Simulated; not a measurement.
Computed with DFT PBE, scalar-relativistic, plane waves, PAW. Settings: cutoff 420 eV, Γ-centred meshes spaced at most about 0.3 Å⁻¹, and about 0.25 Å⁻¹ or finer for metals (2π included), Gaussian smearing. No spin polarisation in the final relaxations.

These are static total energies at zero pressure.

Two forms of SbS were relaxed alike.

A.

```yaml
crystal:
  lattice:
    - [0.00000, 2.89249, 2.89249]
    - [2.89249, 0.00000, 2.89249]
    - [2.89249, 2.89249, 0.00000]
  atoms:
    - { symbol: Sb, position: [0.00000, 0.00000, 0.00000] }
    - { symbol: S, position: [0.50000, 0.50000, 0.50000] }
```

B.

```yaml
crystal:
  lattice:
    - [4.07054, 0.00000, 0.00000]
    - [0.00031, 4.80844, 0.00000]
    - [0.45371, 0.87735, 10.27921]
  atoms:
    - { symbol: Sb, position: [0.25858, 0.81419, 0.42280] }
    - { symbol: Sb, position: [0.74142, 0.18581, 0.57720] }
    - { symbol: S, position: [0.76527, 0.43200, 0.36302] }
    - { symbol: S, position: [0.23473, 0.56800, 0.63698] }
```

Problem. Which would you expect to be lower, and how large is the difference?

Solution. B is lower, by 131 meV/atom. A has the rock salt type, space group Fm-3m (No. 225), 24.2 Å³/atom and no gap on its mesh; B has space group P-1 (No. 2), 50.3 Å³/atom and no gap. Counting S atoms around Sb (those within 1.25 times the shortest such distance or 1.15 times the sum of covalent radii; a plus sign parts nearer from farther groups; the shortest distance is added where it is long for a bond), A has Sb 6 from 2.9 Å and B has Sb 1+2. In A, Sb is surrounded by 6 S at 2.89 Å; S has 6 Sb at 2.89 Å. In B, Sb is surrounded by 1 S at 2.42 Å and 2 S at 2.84 Å; S has 1 Sb at 2.42 Å and 2 Sb at 2.84 Å. Origin: A was invented; B is a Materials Project cell, relaxed.

Weakly bound directions are ill-defined at this level, which has no dispersion term (P-1), and this can change margins and order among such cells. Spin–orbit coupling, which can matter for Sb, is left out. In Fm-3m an odd number of electrons in the primitive cell allows no gap without spin; a larger cell or a magnetic state could open one. A magnetic state wasn't ruled out in cells without spin, among them Fm-3m. Cells relaxed within their symmetry can be saddle points.

The preference for B fits the chemistry of Sb in a formal +2 state, which keeps its 5s pair and has one 5p electron left over. Rock salt imposes six equal, rather long Sb–S contacts and leaves that electron in a partly filled band of Sb–S antibonding character. B instead forms one short, strong covalent bond per Sb, with two much weaker contacts, and leaves open space on one side for the lone pair. Its large volume comes mostly from the wide empty space between thin layers, not from looser bonding within them.

The coordinates of B also place Sb in zigzag chains with evenly spaced neighbours, farther apart than in a normal Sb–Sb single bond. The odd electrons are therefore probably delocalised rather than paired, which would explain the missing gap despite an even electron count; pairing into Sb–Sb dimers might open one. The ordering of these two forms doesn't show that SbS would resist disproportionation into Sb₂S₃ and elemental Sb.

Run times: of two of the runs behind this (PBE cell relaxation; inputs of 2 to 4 atoms), the shorter needed 2.4 min of wall time and the longer 28 min, on one thread of AMD EPYC (Zen 3). Launch command: `dft run input.yaml --threads 1 --pin off --max-ram 2560MiB --backend cpu --events-out ev --progress --plain --runs-dir out`. The hosts were shared, so the times are rough. The program was a development build.
